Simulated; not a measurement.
## Symmetry broken, then relaxed in TiSi

The calculation used an electronic-structure code, DFT PBEsol, scalar-relativistic, plane waves, PAW. Cutoff 420 eV, Γ-centred 10×10×8 k-points, Gaussian smearing of 0.15 eV. No spin polarisation. Energies are free energies at this smearing, counted from the undisturbed cell; pressure is positive in compression.

The starting cell (relaxed at this level; it needn't be the usual structure):

```
Ti Si
1.0
    -3.60534    0.00000    0.00000
     0.00000    0.00000    3.79270
     0.00000    4.13258    0.00000
Ti Si
2 2
Direct
  0.00000 0.00000 0.50000
  0.50000 0.00000 0.00000
  0.50000 0.50000 0.50000
  0.00000 0.50000 0.00000
```

The atoms are displaced (Å, in the unstrained cell):

```csv
atom,ux,uy,uz
Ti1,-0.295,0.297,0.074
Ti2,0.065,-0.066,0.172
Si3,-0.302,-0.005,0.025
Si4,0.533,-0.227,-0.271
```

The atoms are then relaxed in that fixed cell.

**Question.** Does the relaxation return to the undisturbed structure?

**Answer.** Yes (up to a choice of domain or origin): same space group and volume, and an energy 0.0 meV/atom from it. The disturbance itself cost 1079.3 meV/atom. The final space group reads Cmmm (tolerance 0.05 Å) and the volume changes by 0.00 %.

Final structure:

```yaml
crystal:
  lattice:
    - [-3.60534, 0.00000, 0.00000]
    - [0.00000, 0.00000, 3.79270]
    - [0.00000, 4.13258, 0.00000]
  atoms:
    - { symbol: Ti, position: [0.00007, 0.99996, 0.50015] }
    - { symbol: Ti, position: [0.49995, 0.00005, 0.00023] }
    - { symbol: Si, position: [0.50009, 0.49997, 0.50000] }
    - { symbol: Si, position: [0.99990, 0.50002, 0.99963] }
```

The relaxation, step by step (energy from the first step):

```
step  ΔE (meV/atom) largest force component (eV/Å) pressure (GPa)
   1            0.0                           7.846             n/a
   2         -660.4                           3.527             n/a
   3         -982.8                           1.836             n/a
   4        -1074.6                           0.349             n/a
   5        -1079.3                           0.005             n/a
   6        -1079.3                           0.005             n/a
```

Cost: 3 runs of about 1.7 core-minutes in all, on AMD EPYC 9R45 (Zen 5) (shared hosts).